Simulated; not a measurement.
A 5-atom cell of BaLiF3 (Pm-3m) from a materials database, relaxed with r2SCAN in a PAW code. It is cubic, Pm-3m (No. 221); a = 3.981 Å in the conventional setting, 12.62 Å³ an atom. Ba is surrounded by 12 F at 2.82 Å; Li is surrounded by 6 F at 1.99 Å; F is surrounded by 2 Li at 1.99 Å and 4 Ba at 2.82 Å.

The axes x, y and z are those of this cell:
```
CELL_PARAMETERS angstrom
3.98108 0.00000 0.00000
0.00000 3.98108 0.00000
0.00000 0.00000 3.98108
ATOMIC_POSITIONS crystal
Ba 0.00000 0.00000 0.00000
Li 0.50000 0.50000 0.50000
F 0.00000 0.50000 0.50000
F 0.50000 0.50000 0.00000
F 0.50000 0.00000 0.50000
```

Unstrained: PBE gives a direct gap of 6.738 eV at Γ. r2SCAN gives a direct gap of 7.400 eV at Γ. With HSE06 the gap is 8.750 eV and direct, at Γ. Meshes: PBE 6×6×6, r2SCAN 6×6×6, HSE06 4×4×4. Strains are changes of length per length, and xy shears are angles. After each strain the atoms were relaxed again with r2SCAN within the symmetry that the strain leaves, so tilts or polar shifts that break it weren't tested; points keep the names that they have in the unstrained zone. Spin-unpolarised throughout; all numbers are computed.

**Question.** Estimate what isotropic +1.87 % on every length does to the gap.

**Answer.** PBE: the gap goes from 6.738 to 6.643 eV (-0.095 eV). r2SCAN: the gap goes from 7.400 to 7.295 eV (-0.105 eV). HSE06: the gap goes from 8.750 to 8.648 eV (-0.102 eV). The r2SCAN energy rises by 9.1 meV an atom.

**Question.** Estimate what xy shear, engineering strain (angle) -1.67 % does to the gap.

**Answer.** PBE: the gap goes from 6.738 to 6.696 eV (-0.042 eV); with r2SCAN the top three valence levels at Γ, degenerate before, become 1+1+1 from the top over 79 meV. r2SCAN: the gap goes from 7.400 to 7.358 eV (-0.042 eV). HSE06: the gap goes from 8.750 to 8.708 eV (-0.042 eV). The r2SCAN energy rises by 0.6 meV an atom.

**Question.** One strain changed the r2SCAN stress by xx -4.00, yy -4.00, zz -2.15 GPa (compression positive) and the gap by -0.207 eV (PBE), -0.219 eV (r2SCAN), -0.219 eV (HSE06). Which kind of strain was it, and roughly how large?

**Answer.** Biaxial +2.41 % in x and y, z held. The pattern of the stress gives the kind; the size needs the stiffness, so it is an estimate.

Spin-orbit coupling is left out.

The meshes of the hybrids are coarse, so their gaps aren't converged to the digits shown.

The splittings at Γ are without spin-orbit coupling, which regroups them where it is of like size or larger.

Wall-clock times with 5 atoms in the input: PBE single point (4 runs), 0.99 to 2 s each; r2SCAN single point (4 runs), 2 to 5 s each; HSE06 single point (4 runs), 23 to 29 s each. They ran on 4 threads of Arm Neoverse V1. Launch command: `dft run input.yaml --threads 4 --pin off --max-ram 4608MiB --backend cpu --events-out ev --progress --plain --runs-dir out`. This isn't a like-for-like benchmark. The hosts were shared with other jobs. The program was a development build.
